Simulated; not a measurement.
# Tuning gaps by epitaxial strain

Plane-wave DFT, PBEsol, scalar-relativistic PAW potentials, cutoff 420 eV, no spin-orbit coupling; no spin polarisation. Equal strain along a and b of the conventional cell, c and the atoms relaxed; gaps sought over the whole zone.

```tsv
crystal	strain: gap (eV)
CaS (Fm-3m)	-3.0 %: 1.994; -2.0 %: 2.052; -1.0 %: 2.107; +0.0 %: 2.159; +1.0 %: 2.187; +2.0 %: 2.216; +3.0 %: 2.245
BP (F-43m)	-4.5 %: 0.493; -3.0 %: 0.706; -1.5 %: 0.913; +0.0 %: 1.113; +1.5 %: 0.817; +3.0 %: 0.536; +4.5 %: 0.267
ZnO (P6_3mc)	-6.0 %: 0.588; -4.0 %: 0.633; -2.0 %: 0.672; +0.0 %: 0.704; +2.0 %: 0.723; +4.0 %: 0.731; +6.0 %: 0.748
SnO₂ (P4_2/mnm)	-4.5 %: 1.353; -3.0 %: 1.203; -1.5 %: 1.058; +0.0 %: 0.920; +1.5 %: 0.797; +3.0 %: 0.696; +4.5 %: 0.620
TaCuN₂ (R-3m)	-3.0 %: 0.128; -2.0 %: 0.222; -1.0 %: 0.304; +0.0 %: 0.374; +1.0 %: 0.433; +2.0 %: 0.480; +3.0 %: 0.516
```

**Question.** What are the slopes on either side of zero strain, and why can they differ?

**Answer.** CaS (Fm-3m) +52 and +28; BP (F-43m) +133 and -197; ZnO (P6_3mc) +16 and +10; SnO₂ (P4_2/mnm) -92 and -82; TaCuN₂ (R-3m) +70 and +59 meV per % (over the first step on the compressive side, then on the tensile side; a positive slope means the gap grows as the plane is stretched). The slope drops from the first side to the second in CaS (Fm-3m), BP (F-43m). The gap is the smallest distance between any valence top and conduction valley, so its slope drops where another pair takes over. In CaS (Fm-3m), BP (F-43m) the shear part of the strain lowers the cubic symmetry and splits a degenerate band edge or a set of equal valleys, and whichever member moves into the gap sets it on each side of zero. Relaxations kept the strained cell's symmetry, so distortions at large strain weren't sought, and coherent films seldom hold more than 2 to 3 %. Splitting by shear is how strain cuts scattering and transport mass in Si and Ge channels; masses under strain weren't computed. The slope of one pair of band edges is as a rule more reliable than the Kohn–Sham gap, while the strain at which pairs cross shifts with the functional.

Spin-orbit coupling, left out, matters for the members with heavy elements.

Cost: about 30 core-minutes for the runs cited, on Arm Neoverse V2, Arm Neoverse V1, Intel Xeon Platinum 8488C (Sapphire Rapids) (shared hosts).